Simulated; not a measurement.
**Li2CuO2 (Immm): from the listed cell to zero pressure**

Where does the pressure of Li2CuO2 (Immm) vanish?

Program: an electronic-structure code. Level of theory: DFT PBE+U (U_eff = 4 eV on Cu 3d), scalar-relativistic, plane waves, PAW. These are calculated values, not measurements.

## 1. The starting structure

The structure is orthorhombic, space group Immm (No. 71). The conventional cell has a = 2.860 Å, b = 3.654 Å, c = 9.377 Å, α = 90.00°, β = 90.00°, γ = 90.00°. Li (site symmetry mm2) is surrounded by 4 O at 1.94 to 1.97 Å. Around Cu (site symmetry mmm) lie 4 O at 1.96 Å. Around O (site symmetry mm2) lie 4 Li at 1.94 to 1.97 Å and 2 Cu at 1.96 Å.

Structure file:

```cif
data_structure
_symmetry_space_group_name_H-M 'Immm'
_symmetry_Int_Tables_number 71
_cell_length_a 2.8602
_cell_length_b 3.6545
_cell_length_c 9.3774
_cell_angle_alpha 90.000
_cell_angle_beta 90.000
_cell_angle_gamma 90.000
_cell_volume 98.02
loop_
_atom_site_label
_atom_site_type_symbol
_atom_site_symmetry_multiplicity
_atom_site_Wyckoff_symbol
_atom_site_fract_x
_atom_site_fract_y
_atom_site_fract_z
_atom_site_occupancy
Li1 Li 4 j 0.50000 0.00000 0.78690 1
Cu1 Cu 2 d 0.00000 0.50000 0.00000 1
O1 O 4 i 0.50000 0.50000 0.85770 1
```

Starting moments: Cu 1.00 μB.

## 2. First run, at the start cell

File input.yaml:

```yaml
crystal:
  lattice:
    - [-1.43011, 1.827235, 4.6887]
    - [1.43011, -1.827235, 4.6887]
    - [1.43011, 1.827235, -4.6887]
  atoms:
    - { symbol: Li, position: [0.7869, 0.2869, 0.5] }
    - { symbol: Li, position: [0.2131, 0.7131, 0.5] }
    - { symbol: Cu, position: [0.5, 0.0, 0.5], spin: 1.0 }
    - { symbol: O, position: [0.3577, 0.3577, 0.0] }
    - { symbol: O, position: [0.6423, 0.6423, 0.0] }
basis:
  ecutwfc: 420
  ecutrho_ratio: 4
kpoints:
  mp_grid: { grid: [6, 6, 6] }
hamiltonian:
  xc: pbe
  hubbard: { sites: [{ species: Cu, l: d, u_eff: 4.0 }] }
scf:
  occupations: { method: gaussian, width: 0.05 }
output:
  forces: true
  stress: true
  eigenvalues: true
  populations: true
  hubbard: { sites: [{ species: Cu, l: d }] }
magnetization:
  spin_polarized: true
```

Launch:

```bash
> dft run input.yaml --threads 4 --pin off --max-ram 10240MiB --backend cpu --events-out ev --progress --plain --runs-dir out
```

What it wrote:

```text
Warning: RAYON_NUM_THREADS=4 ignored (pool sized by the plan → 4); use --threads N
basis.fft_grid_basis auto: the FFT boxes are laid along the combinations [[1, 0, 1], [0, 1, 1], [0, 0, 1]] of the cell's own vectors, 3.654, 2.860 and 5.231 Å long. The dense box has 25×20×36 points. Along the cell's own vectors, as sized, it would have 36×36×36, 2.59 times as many. Of the 8 symmetry operations that the crystal satisfies within crystal.symmetry.tolerance (time reversal apart; of a slab, those that keep its plane) the dense box along the cell's own vectors carries 8, and the one as laid loses 6 of those. basis.fft_grid_basis: typed keeps the cell's own vectors: state it where this run's energies or levels are differenced outside the engine with another run's, or held beside a run that keeps those vectors.
Li: projections on atomic orbitals take those of the free atom 1s2 2s1, of charge +0.00 (hamiltonian.pseudopotentials.projection_atoms); the dataset's partial waves leave at most 8.9e-11 of an orbital's norm unspanned inside its sphere
Cu: projections on atomic orbitals take those of the free atom [Ne] 3s2 3p6 3d10 4s1, of charge +0.00 (hamiltonian.pseudopotentials.projection_atoms); the dataset's partial waves leave at most 2.0e-6 of an orbital's norm unspanned inside its sphere
O: projections on atomic orbitals take those of the free atom [He] 2s2 2p4, of charge +0.00 (hamiltonian.pseudopotentials.projection_atoms); the dataset's partial waves leave at most 1.9e-8 of an orbital's norm unspanned inside its sphere
Engine: dft, x86_64-unknown-linux-gnu
Pseudopotentials: kind: paw
Pseudopotential: Li, paw, valence charge 3, recommended cutoff 420 eV (normal), Li.paw
Pseudopotential: Cu, paw, valence charge 19, recommended cutoff 420 eV (normal), Cu.paw
Pseudopotential: O, paw, valence charge 6, recommended cutoff 420 eV (normal), O.paw
Functional definition: PBE
  parameter kappa = 0.804
  parameter beta = 0.06672455060314922
  exchange = pbe_x(kappa = kappa, mu = beta*pi^2/3)
  correlation = pbe_c(beta = beta)
Crystal: 5 atoms, lattice volume = 49.009 Å³
Basis set: ecut = 420 eV, 949 PW (Γ), FFT grids on a1+a3, a2+a3, a3, exchange–correlation on 50×40×72 points (8 copies of the dense FFT grid, shifted against one another)
Bands: 24, of which v1, the nominal top of the filled ones, is band 19 counted from 1 (18 counted from 0)
Symmetry: 8 space group operations
Space group: Immm (ITA 71), of the structure as read, at distance tolerance 3.7e-5 Å
Magnetic group: BNS 71.533 (UNI 631), of the structure as read, at distance tolerance 3.7e-5 Å
k-points: 46 of 216
Non-local potential: Li, projectors of the file, l = 0: 3, l = 1: 2, l = 2: 1
Non-local potential: Cu, projectors of the file, l = 0: 3, l = 1: 2, l = 2: 3, l = 3: 1
Non-local potential: O, projectors of the file, l = 0: 2, l = 1: 2, l = 2: 1
PAW form: soft (Blöchl's): semilocal exchange-correlation on the pseudo side does not see the compensation charge
PAW one-centre angular grid: Li, 110 points (default); XC on 64 Gauss nodes
PAW one-centre angular grid: Cu, 590 points (default); XC on 64 Gauss nodes
PAW one-centre angular grid: O, 110 points (default); XC on 64 Gauss nodes
Initial density: superposition of atomic densities (chi_scale 0.1, normalization cell, long waves kept (reshape's long-wave potential 0.11 eV rms))
Starting moments: Σ|m| = 1 μB on 1 of 5 sites
Initial wavefunctions: pseudopotential atomic-orbital guess
Functional: x = pbe(κ = 0.804, μ = 0.2195149727645171), c = pbe(β = 0.06672455060314922)
SCF iter   1: F=—  HF=-8170.853997 eV  |F-HF|=—  |Δ(HF+E_count)|=         —  Δρ=9.17e-2 (↑2.64e-2 ↓9.17e-2)  dr2=2.85e0  dr2_m=9.77e-1  M=0.662 μB ∫|m|=0.692 μB  β_m=0.30  ethr=3.10e-3  ⟨swp⟩=5.0  Hψ=8386  notcnv=0
preconditioner: auto → Kerker (q_TF=auto, 2.603 Å⁻¹)  [metal: Δε(μ)=0.009 eV  Ē_g=13.578 eV  σ=0.050 eV  W_gap=0.11  n_scr=10 (ndim 8)  ℏωp=26.5 eV  f_vac=0.000  D(μ)=2.00/eV (n_scr^D=16)]
spin=Collinear: Kerker preconditioning applied to the charge; magnetization (m = ρ↑ − ρ↓) channel mixes plain (no charge-response kernel on spin).
SCF iter   2: F=—  HF=-8170.528554 eV  |F-HF|=—  |Δ(HF+E_count)|=   3.25e-1  Δρ=3.11e-2 (↑2.56e-2 ↓3.11e-2)  dr2=1.28e0  dr2_m=1.83e-1  M=0.891 μB ∫|m|=0.936 μB  β_m=0.30  ethr=3.10e-3  ⟨swp⟩=2.0  Hψ=4235  notcnv=0  defer=107
SCF iter   3: F=—  HF=-8170.644990 eV  |F-HF|=—  |Δ(HF+E_count)|=   1.16e-1  Δρ=2.34e-2 (↑1.90e-2 ↓2.34e-2)  dr2=1.00e0  dr2_m=8.20e-2  M=0.982 μB ∫|m|=1.032 μB  β_m=0.30  ethr=3.10e-3  ⟨swp⟩=2.0  Hψ=2961  notcnv=0  defer=103
SCF iter   4: F=—  HF=-8170.666757 eV  |F-HF|=—  |Δ(HF+E_count)|=   2.18e-2  Δρ=1.99e-2 (↑1.51e-2 ↓1.99e-2)  dr2=2.19e-1  dr2_m=5.90e-2  M=0.972 μB ∫|m|=1.030 μB  β_m=0.30  ethr=2.70e-3  ⟨swp⟩=2.6  Hψ=4163  notcnv=0  defer=109
SCF iter   5: F=—  HF=-8170.675957 eV  |F-HF|=—  |Δ(HF+E_count)|=   9.20e-3  Δρ=1.31e-2 (↑1.19e-2 ↓1.31e-2)  dr2=2.42e-1  dr2_m=2.52e-2  M=1.000 μB ∫|m|=1.067 μB  β_m=1.00  ethr=5.91e-4  ⟨swp⟩=2.5  Hψ=4104  notcnv=0  defer=112
SCF iter   6: F=—  HF=-8170.650330 eV  |F-HF|=—  |Δ(HF+E_count)|=   2.56e-2  Δρ=4.83e-3 (↑4.83e-3 ↓3.63e-3)  dr2=2.55e-2  dr2_m=1.97e-3  M=1.000 μB ∫|m|=1.086 μB  β_m=0.30  ethr=5.91e-4  ⟨swp⟩=2.2  Hψ=3282  notcnv=0  defer=113
SCF iter   7: F=—  HF=-8170.684844 eV  |F-HF|=—  |Δ(HF+E_count)|=   3.45e-2  Δρ=2.91e-3 (↑2.91e-3 ↓1.74e-3)  dr2=7.51e-3  dr2_m=9.22e-4  M=1.000 μB ∫|m|=1.087 μB  β_m=1.00  ethr=6.88e-5  ⟨swp⟩=2.0  Hψ=3981  notcnv=0  defer=113
SCF iter   8: F=—  HF=-8170.703981 eV  |F-HF|=—  |Δ(HF+E_count)|=   1.91e-2  Δρ=4.76e-3 (↑2.06e-3 ↓4.76e-3)  dr2=1.75e-2  dr2_m=1.20e-3  M=1.000 μB ∫|m|=1.090 μB  β_m=0.30  ethr=2.03e-5  ⟨swp⟩=2.0  Hψ=4182  notcnv=0  defer=113
SCF iter   9: F=—  HF=-8170.701838 eV  |F-HF|=—  |Δ(HF+E_count)|=   2.14e-3  Δρ=2.08e-3 (↑1.30e-3 ↓2.08e-3)  dr2=2.30e-3  dr2_m=9.48e-5  M=1.000 μB ∫|m|=1.091 μB  β_m=1.00  ethr=2.03e-5  ⟨swp⟩=2.0  Hψ=4163  notcnv=0  defer=112
SCF iter  10: F=—  HF=-8170.708463 eV  |F-HF|=—  |Δ(HF+E_count)|=   6.62e-3  Δρ=4.13e-3 (↑2.28e-3 ↓4.13e-3)  dr2=1.25e-2  dr2_m=4.12e-4  M=1.000 μB ∫|m|=1.092 μB  β_m=1.00  ethr=6.21e-6  ⟨swp⟩=2.0  Hψ=3211  notcnv=0  defer=112
SCF iter  11: F=—  HF=-8170.710331 eV  |F-HF|=—  |Δ(HF+E_count)|=   1.87e-3  Δρ=1.72e-3 (↑1.57e-3 ↓1.72e-3)  dr2=3.88e-3  dr2_m=2.77e-6  M=1.000 μB ∫|m|=1.092 μB  β_m=1.00  ethr=6.21e-6  ⟨swp⟩=2.1  Hψ=2805  notcnv=0  defer=112
SCF iter  12: F=—  HF=-8170.711621 eV  |F-HF|=—  |Δ(HF+E_count)|=   1.29e-3  Δρ=1.83e-3 (↑1.39e-3 ↓1.83e-3)  dr2=3.81e-3  dr2_m=2.19e-5  M=1.000 μB ∫|m|=1.091 μB  β_m=1.00  ethr=6.21e-6  ⟨swp⟩=1.0  Hψ=2105  notcnv=0  defer=112
SCF iter  13: F=—  HF=-8170.712041 eV  |F-HF|=—  |Δ(HF+E_count)|=   4.20e-4  Δρ=2.14e-3 (↑5.97e-4 ↓2.14e-3)  dr2=2.62e-3  dr2_m=3.07e-4  M=1.000 μB ∫|m|=1.090 μB  β_m=0.30  ethr=6.21e-6  ⟨swp⟩=2.0  Hψ=3316  notcnv=0  defer=112
SCF iter  14: F=—  HF=-8170.712059 eV  |F-HF|=—  |Δ(HF+E_count)|=   1.87e-5  Δρ=1.04e-3 (↑6.76e-4 ↓1.04e-3)  dr2=1.03e-3  dr2_m=1.56e-5  M=1.000 μB ∫|m|=1.091 μB  β_m=1.00  ethr=6.21e-6  ⟨swp⟩=2.0  Hψ=3232  notcnv=0  defer=112
SCF iter  15: F=—  HF=-8170.712130 eV  |F-HF|=—  |Δ(HF+E_count)|=   7.10e-5  Δρ=2.34e-4 (↑1.47e-4 ↓2.34e-4)  dr2=8.54e-6  dr2_m=1.45e-5  M=1.000 μB ∫|m|=1.091 μB  β_m=0.30  ethr=2.78e-6  ⟨swp⟩=2.0  Hψ=2764  notcnv=0  defer=112
SCF iter  16: F=—  HF=-8170.712255 eV  |F-HF|=—  |Δ(HF+E_count)|=   1.24e-4  Δρ=1.27e-4 (↑1.27e-4 ↓1.19e-4)  dr2=2.21e-5  dr2_m=3.14e-8  M=1.000 μB ∫|m|=1.091 μB  β_m=0.30  ethr=2.31e-8  ⟨swp⟩=2.0  Hψ=3706  notcnv=0  defer=112
Mixer restart at iter 16: flushing history
spin-set hold released at iteration 16 (site moments' squared step at or under half its running peak, from the soft ceiling on): the magnetisation degrees of freedom join the quasi-Newton model from the next iteration; the mixer history was flushed
SCF iter  17: F=—  HF=-8170.712338 eV  |F-HF|=—  |Δ(HF+E_count)|=   8.39e-5  Δρ=1.63e-4 (↑5.95e-5 ↓1.63e-4)  dr2=2.23e-5  dr2_m=1.38e-6  M=1.000 μB ∫|m|=1.091 μB  β_m=0.56  ethr=2.31e-8  ⟨swp⟩=2.0  Hψ=3757  notcnv=0  defer=112
SCF iter  18: F=—  HF=-8170.712458 eV  |F-HF|=—  |Δ(HF+E_count)|=   1.20e-4  Δρ=2.03e-4 (↑5.01e-5 ↓2.03e-4)  dr2=2.63e-5  dr2_m=5.16e-6  M=1.000 μB ∫|m|=1.091 μB  β_m=0.82  ethr=2.31e-8  ⟨swp⟩=2.0  Hψ=3807  notcnv=0  defer=112
SCF iter  19: F=—  HF=-8170.712468 eV  |F-HF|=—  |Δ(HF+E_count)|=   9.65e-6  Δρ=3.40e-4 (↑1.51e-4 ↓3.40e-4)  dr2=6.05e-5  dr2_m=4.73e-6  M=1.000 μB ∫|m|=1.091 μB  β_m=0.57  ethr=2.31e-8  ⟨swp⟩=2.0  Hψ=3825  notcnv=0  defer=112  recentre
SCF iter  20: F=—  HF=-8170.712454 eV  |F-HF|=—  |Δ(HF+E_count)|=   1.36e-5  Δρ=1.95e-5 (↑1.95e-5 ↓1.92e-5)  dr2=1.91e-6  dr2_m=1.44e-8  M=1.000 μB ∫|m|=1.091 μB  β_m=0.78  ethr=2.31e-8  ⟨swp⟩=2.0  Hψ=3851  notcnv=0  defer=112
SCF iter  21: F=—  HF=-8170.712454 eV  |F-HF|=—  |Δ(HF+E_count)|=   8.80e-8  Δρ=1.81e-5 (↑1.03e-5 ↓1.81e-5)  dr2=4.52e-7  dr2_m=1.42e-8  M=1.000 μB ∫|m|=1.091 μB  β_m=0.89  ethr=5.16e-9  ⟨swp⟩=2.4  Hψ=2906  notcnv=0  defer=112
SCF iter  22: F=—  HF=-8170.712454 eV  |F-HF|=—  |Δ(HF+E_count)|=   5.22e-8  Δρ=1.12e-5 (↑6.31e-6 ↓1.12e-5)  dr2=1.27e-7  dr2_m=8.78e-9  M=1.000 μB ∫|m|=1.091 μB  β_m=0.83  ethr=1.22e-9  ⟨swp⟩=2.1  Hψ=3136  notcnv=0  defer=112
SCF iter  23: F=-8170.712454 eV  HF=-8170.712454 eV  |F-HF|=8.99e-9  |Δ(HF+E_count)|=   3.57e-9  Δρ=4.70e-6 (↑2.87e-6 ↓4.70e-6)  dr2=2.99e-8  dr2_m=6.06e-10  M=1.000 μB ∫|m|=1.091 μB  ethr=2.70e-10  ⟨swp⟩=8.7  Hψ=7798  notcnv=0
SCF 1 converged in 23 iterations: F = -8170.712454 eV  dr2 = 2.99e-8
SCF converged after 23 iterations
Magnetization: 1.0000 μB (19.0000 up, 18.0000 down)
Absolute magnetization: 1.0784 μB (∫|ρ↑−ρ↓|, with the PAW one-centre terms)
Spin contamination: 0.0015 ħ² per cell (⟨S²⟩ above its minimum at these occupations)
Per-site moments (μB) at R_I (Å): [(0.005111045320748784, 0.8019468298380016), (0.005111045320748795, 0.8019468298380016), (0.5985863848222704, 0.8068407946907185), (0.1809204833074881, 0.8019468298380016), (0.1809204833074882, 0.8019468298380016)]
Free energy (F): -8170.712454 eV
Harris-Foulkes:  -8170.712454 eV  (|F-HF|=8.99e-9)
Internal energy: -8170.712454 eV  (E = F + TS)
E sigma→0 (E₀):  -8170.712454 eV
Fermi energy:    7.162300 eV
--- Per-component energies (eV) ---
  E_band       = -717.287828
  E_kinetic    = 694.611989
  E_local      = -6642.004442  (includes V_loc(G=0)·N_el)
  E_nonlocal   = 418.725592
  E_hartree    = 2851.830223
  E_xc         = -259.584616
  E_vxc        = -332.802253  (∫ρ·V_xc dr)
  E_hubbard    = 0.635707  (on-site DFT+U / exact-exchange correction)
  E_vhub       = -17.480797  (the Hubbard potential's part of the band-sum identity)
  E_paw        = -2017.992944  (= ΣΔE_a)
  E_vpaw       = -542.015151  (= ΣTr[D̂ρ^β])
  E_aug_tail   = 0.005220  (compensation charges beyond the density's cutoff)
  E_ewald      = -3216.939185
  E_smearing   = -0.000000  (= −TS)
  E_closure    = 0.000000  (closes the sum)
  Σ components = -8170.712454   (vs F -8170.712454, Δ=0.00e0)
--- Forces (eV/Å), atoms counted from 1 ---
  atom   1  Li     0.00000000     0.00000000     0.08603189
  atom   2  Li     0.00000000     0.00000000    -0.08603189
  atom   3  Cu     0.00000000     0.00000000    -0.00000000
  atom   4  O      0.00000000     0.00000000    -0.40219081
  atom   5  O      0.00000000     0.00000000     0.40219081
  max |Σ_I F_I| component: 1.11e-16 eV/Å
--- Stress (GPa, compression-positive) ---
        5.727261       0.000000       0.000000
        0.000000       1.628067       0.000000
        0.000000       0.000000       3.600173
  P = ⅓ Tr σ = 3.6518 GPa (36.518 kbar)
--- Band table (eV; the first three rows and the last of 92) ---
  k-point 0 ↑: bands = ["-106.0276", "-63.6785", "-63.6682", "-62.7901", "-37.3682", "-37.2132", "-11.5205", "-10.5978", "0.1695", "0.2254", "1.4515", "2.1682", "2.5653", "3.4158", "4.0179", "4.3353", "4.7524", "4.7907", "6.2819", "9.0576", "12.5755", "16.8740", "17.2144", "18.2742"]
  k-point 1 ↑: bands = ["-106.0271", "-63.6781", "-63.6720", "-62.7899", "-37.3442", "-37.2281", "-11.3418", "-10.6259", "0.3358", "0.5070", "1.5778", "2.0071", "2.1785", "3.2075", "3.9613", "4.0952", "4.4096", "4.4858", "6.2576", "9.9216", "13.7315", "15.4105", "17.7892", "18.0321"]
  k-point 2 ↑: bands = ["-106.0266", "-63.6795", "-63.6772", "-62.7896", "-37.2965", "-37.2573", "-10.9537", "-10.6831", "0.6442", "0.8865", "1.4673", "1.6160", "1.9347", "2.9132", "3.3007", "3.7103", "4.3773", "4.7862", "6.1400", "10.3860", "14.5534", "15.5641", "16.3340", "17.3412"]
  k-point 45 ↓: bands = ["-105.2165", "-62.6484", "-62.6371", "-62.4970", "-37.3590", "-37.2064", "-10.9966", "-10.5575", "0.8750", "2.1363", "2.6484", "2.9321", "2.9767", "2.9939", "3.6382", "4.1666", "4.6207", "5.5737", "8.5105", "10.3354", "12.7482", "16.5975", "17.6599", "18.4089"]
Occupation matrices written to <dir>
--- Löwdin populations: 5 sites ---
  site symbol       q [e]    m [muB]
     0     Li      2.2845    -0.0003
     1     Li      2.2845    -0.0003
     2     Cu     17.9540     0.5261
     3      O      7.1086     0.2334
     4      O      7.1086     0.2334
  spilling = 0.007023 (of n_electrons = 37.000000)
--- Occupation matrices: 1 shell (run DFT+U table (all-electron-ortho-atomic); ε = 2.07e-3) ---
  Cu2 d_3D: site group D2h (mmm)
  Cu2 d_3D up     Tr n = 4.9628  λ = 0.974 0.994 0.998 0.998 0.999  [x2-y2 0.86 Ag(1.00) | xz 1.00 B2g(1.00) | 3× yz 0.33 Ag(0.33)]
  Cu2 d_3D dn     Tr n = 4.4133  λ = 0.448 0.970 0.998 0.999 0.999  [xz 1.00 B2g(1.00) | x2-y2 0.86 Ag(1.00) | 3× yz 0.33 Ag(0.33)]
  Tr n, λ and their labels are of the run-group-symmetrised matrices; stabiliser: 8 of 16 elements of G0×{1,Θ} (closed), max defect 1.2e-15 at τ = 4.4e-4
```

Wall time 9.8 s (4 threads of AMD EPYC (Zen 3), shared host); peak memory 0.48 GiB.

Result: volume 9.802 Å³/atom, pressure 3.65 GPa, gap on the mesh 0.74 eV, moments in the atoms' spheres Cu 0.60; O 0.18 μB.

(Part 1 of 4 ends here.)
